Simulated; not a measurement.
Debugging a relaxation of cell and ions of TiS2, space group P-3m1 (unnamed code through its Python package).

The script reads `tis2.cif`:
```cif
data_TiS2
_cell_length_a 3.412000
_cell_length_b 3.412000
_cell_length_c 5.695000
_cell_angle_alpha 90.00000
_cell_angle_beta 90.00000
_cell_angle_gamma 120.00000
_symmetry_space_group_name_H-M 'P 1'
_symmetry_Int_Tables_number 1
loop_
_symmetry_equiv_pos_as_xyz
'x, y, z'
loop_
_atom_site_label
_atom_site_type_symbol
_atom_site_fract_x
_atom_site_fract_y
_atom_site_fract_z
Ti1 Ti    0.000000    0.000000    0.000000
S2 S    0.333333    0.666667    0.250000
S3 S    0.666667    0.333333    0.750000
```

Script `vcrelax_tis2.py`:
```python
'''Relax cell and ions of TiS2.'''

import warnings

import dft as az
from ase.io import read
import matplotlib.pyplot as plt
import numpy as np

def edges_and_angles(cell):
    cell = np.asarray(cell)
    a, b, c = np.linalg.norm(cell, axis=1)
    cosines = cell[1] @ cell[2] / (b * c), cell[0] @ cell[2] / (a * c), cell[0] @ cell[1] / (a * b)
    return (a, b, c, *np.degrees(np.arccos(cosines)))


def main() -> None:
    warnings.simplefilter('ignore', az.DeckWarning)

    atoms = read('tis2.cif')
    structure = az.Crystal.from_ase(atoms)

    # every cell quantity that the symmetry leaves free
    model = (
        structure.calculation()
        .functional(az.Functional.PBE, dispersion='d3bjatm')
        .kpoints(12, 12, 4)
        .occupations('fixed')
        .relax(force_tolerance=0.03, max_steps=100, cell=True, stress_tolerance=0.1)
    )
    steps = []


    def collect(event):
        if event['event'] == 'relax_step':
            steps.append(event['data'])


    res = model.session().plan().execute(on_event=collect)
    data = res.report
    print('step   energy (eV)     max comp. (eV/A)   P (GPa)  SCF')
    for s in steps:
        print(f'{s["step"]:4d} {s["lagrangian_ev"]:15.5f} {s["allowed_force_max_ev_ang"]:12.4f} {s["pressure_gpa"]:10.3f} {s["n_scf"]:5d}')

    first, last = steps[0], steps[-1]
    symbols = [site.symbol for site in res.lattice.sites]
    print(f'energy gained {first["lagrangian_ev"] - last["lagrangian_ev"]:.4f} eV in {len(steps) - 1} steps')
    for label, vectors in (('before', first['cell_ang']), ('after', res.lattice.cell_ang)):
        print(label, 'a b c (A) {:.4f} {:.4f} {:.4f}  angles {:.2f} {:.2f} {:.2f}'.format(*edges_and_angles(vectors)), f' V = {abs(np.linalg.det(vectors)):.3f} A^3')
    print('final stress xx yy zz (GPa, compression positive):', np.round(np.diag(data['stress_gpa']), 3) + 0.0)

    fig, (top, bottom) = plt.subplots(2, 1, sharex=True, figsize=(4.5, 4))
    top.plot([s['lagrangian_ev'] - last['lagrangian_ev'] for s in steps], 'o-')
    top.set_ylabel('E - E(final) (eV)')
    bottom.semilogy([max(s['allowed_force_max_ev_ang'], 1e-6) for s in steps], 's-')
    bottom.set(xlabel='step', ylabel='largest force (eV/A)')
    fig.tight_layout()
    fig.savefig('relax.png', dpi=100)

    print('atom   start x y z (A)              end x y z (A)')
    for symbol, a, b in zip(symbols, first['positions_ang'], last['positions_ang']):
        print(f'{symbol:3s}', ' '.join(f'{v:8.4f}' for v in a), '  ', ' '.join(f'{v:8.4f}' for v in b))

    print('%-22s %14.5f eV' % ('F = E - TS', data['free_energy_ev']))
    print('%-22s %14.5f eV' % ('E', data['internal_energy_ev']))
    print('%-22s %14.5f eV' % ('Harris-Foulkes', data['harris_foulkes_ev']))
    print('%-22s %14.5f eV' % ('Fermi level', data['fermi_energy_ev']))


if __name__ == '__main__':
    main()
```

```console
$ python vcrelax_tis2.py
RunWarning: iter 1: σ=0 fill of 12 bands saw a band overlap (occupied 7.8690 eV > unoccupied 7.7923 eV) — on an unconverged iterate often a transient of an unconverged empty band; one that stands at the close is told there (band_overlap_at_count); if the run [...]
RunWarning: the bands overlap at the fill by count (12 filled at each k-point of a channel): the highest filled level, 8.539651 eV at k-index 0, stands 0.2586 eV over the lowest empty one, 8.281017 eV at k-index 25, so that a fill of the lowest levels lies [...]
step   energy (eV)     max comp. (eV/A)   P (GPa)  SCF
   1     -4308.74933       0.1455     -2.456     6
   2     -4308.75969       0.1691     -0.037     7
   3     -4308.76380       0.0114      0.018     6
   4     -4308.76399       0.0032     -0.030     6
   5     -4308.76384       0.0031     -0.027     5
energy gained 0.0145 eV in 4 steps
before a b c (A) 3.4120 3.4120 5.6950  angles 90.00 90.00 120.00  V = 57.417 A^3
after a b c (A) 3.3727 3.3727 5.5832  angles 90.00 90.00 120.00  V = 55.001 A^3
final stress xx yy zz (GPa, compression positive): [-0.018 -0.018 -0.046]
atom   start x y z (A)              end x y z (A)
Ti    0.0000   0.0000   0.0000     -0.0000   0.0000  -0.0000
S     0.0000   1.9699   1.4238      0.0000   1.9472   1.4242
S     1.7060   0.9850   4.2713      1.6864   0.9736   4.1590
F = E - TS                -4308.76384 eV
E                         -4308.76384 eV
Harris-Foulkes            -4308.76384 eV
Fermi level                   8.53965 eV
```
(Warnings from the package without file and line, shortened, repeats left out.)

The script ran to its end, but the result can't be trusted. Why?

The fault: fixed occupations, though the bands overlap at this level of theory. The change:

```diff
--- before
+++ after
@@ -27,3 +27,3 @@
         .kpoints(12, 12, 4)
-        .occupations('fixed')
+        .occupations('fermi_dirac', width=0.05)
         .relax(force_tolerance=0.03, max_steps=100, cell=True, stress_tolerance=0.1)
```

After the fix:

Output of `python vcrelax_tis2.py`:
```text
step   energy (eV)     max comp. (eV/A)   P (GPa)  SCF
   1     -4308.75248       0.1248     -2.547     6
   2     -4308.76572       0.1897     -0.146     7
   3     -4308.77061       0.0250      0.085     6
   4     -4308.77097       0.0021     -0.024     6
   5     -4308.77079       0.0020     -0.021     6
energy gained 0.0183 eV in 4 steps
before a b c (A) 3.4120 3.4120 5.6950  angles 90.00 90.00 120.00  V = 57.417 A^3
after a b c (A) 3.3667 3.3667 5.5531  angles 90.00 90.00 120.00  V = 54.509 A^3
final stress xx yy zz (GPa, compression positive): [ 0.003  0.003 -0.068]
atom   start x y z (A)              end x y z (A)
Ti    0.0000   0.0000   0.0000      0.0000   0.0000   0.0000
S     0.0000   1.9699   1.4238      0.0000   1.9437   1.4277
S     1.7060   0.9850   4.2713      1.6833   0.9719   4.1254
F = E - TS                -4308.77079 eV
E                         -4308.76592 eV
Harris-Foulkes            -4308.77079 eV
Fermi level                   8.54724 eV
```

Notes:
- Total energies depend on the potentials; only differences at equal settings carry meaning. A total without «per atom» is that of the whole cell that was run.
- The run is spin-unpolarised.
- Dispersion corrections can be off by several per cent in the lattices of metals, and by several GPa in the pressure at a fixed cell.
- The zero of the levels is a convention of the potentials, so an absolute Fermi energy is no work function.
- Energies along a relaxation are free energies. Rows at an unchanged volume are solved on a plane-wave basis chosen afresh for that cell, so the energy can jump there; the script counts such rows among its steps.
- The structure is a deposited one; some such entries were measured under pressure or heat, so a shift against it needn't be the functional's error alone.
- Run time: 16 s on 1 thread of Arm Neoverse V2 (shared host), peak memory 0.52 GiB.
